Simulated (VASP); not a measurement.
Runs of VASP 6.6.1 on Si. The structure is cubic, space group Fd-3m (No. 227). The conventional cell has a = 5.435 Å, b = 5.435 Å, c = 5.435 Å, α = 90.00°, β = 90.00°, γ = 90.00°. Around Si (site symmetry -43m) lie 4 Si at 2.35 Å. 

```tsv
level	k mesh	cutoff (eV)	smearing	gap on the mesh (eV)	pressure (GPa)
r2SCAN	14 × 14 × 14	520	gaussian 0.02 eV	(a)	0.2
PBEsol	20 × 20 × 20	520	gaussian 0.02 eV	0.47	0.0
PBEsol	14 × 14 × 14	900	gaussian 0.02 eV	0.46	0.0
PBEsol	14 × 14 × 14	520	gaussian 0.5 eV	0.46	0.0
PBEsol	14 × 14 × 14	700	gaussian 0.02 eV	0.46	0.0
```

Alike in all rows: task single point; potentials or basis VASP PAW PBE potentials, release 64 (Si); no spin polarisation; cell as given.

**Question.** Fill in the values left out.

**Answer.** (a) 0.78.

Caveats: the PAW data sets were made with another functional, which shifts forces and pressure a little; the cell was measured hot, at 618 K.

A k mesh can miss the band edges.

Not every run made on this cell is shown here.

Wall time of the runs with 2 atoms in the input: PBEsol single point (4 runs), 43 to 73 s each; r2SCAN single point, 2.6 min. They ran on one MPI rank of Intel Xeon Platinum 8559C (Emerald Rapids). Each time covers all that its run computed. The hosts were shared, so the times are rough.
